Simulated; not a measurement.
Computed with an electronic-structure code (plane waves, PAW, 500 eV cutoff): r²SCAN, scalar-relativistic, collinear spin, Γ-centred 12×12×12 mesh, 0.05 eV Gaussian smearing. The datasets are the program's generated set soft_2.

The calculation on Ca2XO3, where X is one element, gave:

```
Space group                                           : Immm (No. 71)
Conventional cell                                     : a = 3.248 Å, b = 3.787 Å, c = 12.091 Å, α = 90.00°, β = 90.00°, γ = 90.00°
Volume                                                : 12.39 Å³/atom
Band gap                                              : zero (metallic)
Density of states at the Fermi level                  : 0.12 states/(eV·atom)
Magnetic state                                        : ferromagnetic (the only order tried)
Site spin moments                                     : X 0.10 μB
Spin moment of the cell                               : 0.16 μB
Bader charges                                         : Ca 1.55; X 0.92; O -1.38, -1.28 e
Formation energy from the elements (0 K, uncorrected) : -2.40 eV/atom
```

Sites: Ca on 4j, X on 2d, O on 4j, O on 2a.

Problem. Which element is X?
A. Ga
B. Zn
C. Cu
D. Ni

Solution. C. X is Cu, so the compound is Ca2CuO3.

The chain of runs began from a cell as deposited in COD, expanded in volume.

The run wasn't fully tested for a lower electronic state. So small a moment in a metal hangs on mesh and smearing, and semilocal functionals can overstate it, so the real crystal may have none. Site moments are of spin, integrated over atomic spheres. No antiparallel order was tried, and in such compounds it can hold moments and open a gap where a parallel start collapses.

Timing: the run behind this (6 atoms in its input, 3 SCF iterations) took 2.5 min of wall time on 4 threads of Arm Neoverse V2, with a peak memory of 3.3 GiB. Launch command: `dft run input.yaml --threads 4 --pin off --max-ram 7168MiB --backend cpu --events-out ev --progress --plain --runs-dir out`. The host was shared, so the time is rough. The program was a development build.
